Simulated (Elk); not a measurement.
**Doping YCu through the nuclear charge of Y**

The nuclei carry fractional charges, and the cell as many electrons: an alchemical model of alloying.

The cell is held:

```
cell (Å)
  3.4581 0.0000 0.0000
  0.0000 3.4581 0.0000
  0.0000 0.0000 3.4581
atom  nuclear charge  fractional position
  1  39.00  0.0000 0.0000 0.0000
  2  29.00  0.5000 0.5000 0.5000
```

The cell is Materials Project entry mp-712, used as a structure alone.

Level of theory: DFT with PBE, scalar-relativistic, in Elk 11.2.3 (with local patches); a Γ-centred 9×9×9 k mesh, Fermi–Dirac smearing of 0.054 eV, R·Kmax = 7.5, lmax = 8, sphere radii Y 2.79, Cu 2.58 bohr, no spin polarisation. all-electron APW+lo with Dirac cores.

Elk's basis wasn't converged run by run.

Atom 1 changes charge, and the electrons follow. A fractional atom takes the basis of the next heavier element. The Cu 3s level counts as depth below the Fermi level (valence top where gapped). N(EF) comes from the interpolated density of states, gaps from the mesh and a band path.

| charges | gap (eV) | N(EF), interpolated DOS (states/eV/atom) | sphere electrons − Z, atom 1 | interstitial electrons | Cu 3s (eV) |
| --- | --- | --- | --- | --- | --- |
| 39.00 (Y) | 0.00 | 0.60 | -1.829 | 2.268 | 112.80 |
| 39.20 (Y–Zr) | 0.00 | 0.97 | -1.867 | 2.315 | 112.87 |
| 39.49 (Y–Zr) | 0.00 | ? | -1.889 | 2.361 | 112.77 |
| host + 0.49 e on a uniform background | 0.00 | 1.14 | -1.654 | 2.467 | 113.09 |

(1) What belongs in the row "39.49 (Y–Zr)", column "N(EF), interpolated DOS (states/eV/atom)"?

(2) One more run of the series gave gap (eV) = 0.00, N(EF), interpolated DOS (states/eV/atom) = 0.63, sphere electrons − Z, atom 1 = -1.840, interstitial electrons = 2.281, Cu 3s (eV) = 112.83. Which charges did it have?

(3) Test the rigid-band picture on the row 39.20 (Y–Zr).

Answers

(1) 1.32.

(2) 39.05 (Y–Zr). This is the case that was computed; others weren't tested.

(3) It adds 0.20 electrons a cell. With a mean N(EF) of 1.58 states/eV a cell, rigid bands would move the Fermi level by +0.13 eV. The Cu 3s level deepens by +0.07 eV. The two needn't agree, since the added charge also shifts the potential at the watched atom.

Run times: 5 timed runs behind this (inputs of 2 atoms) needed 17 to 19 s of wall time each (median 18 s), on one thread of Arm Neoverse V1. Launch command: `OMP_NUM_THREADS=1 elk`. The machines were shared with other jobs.
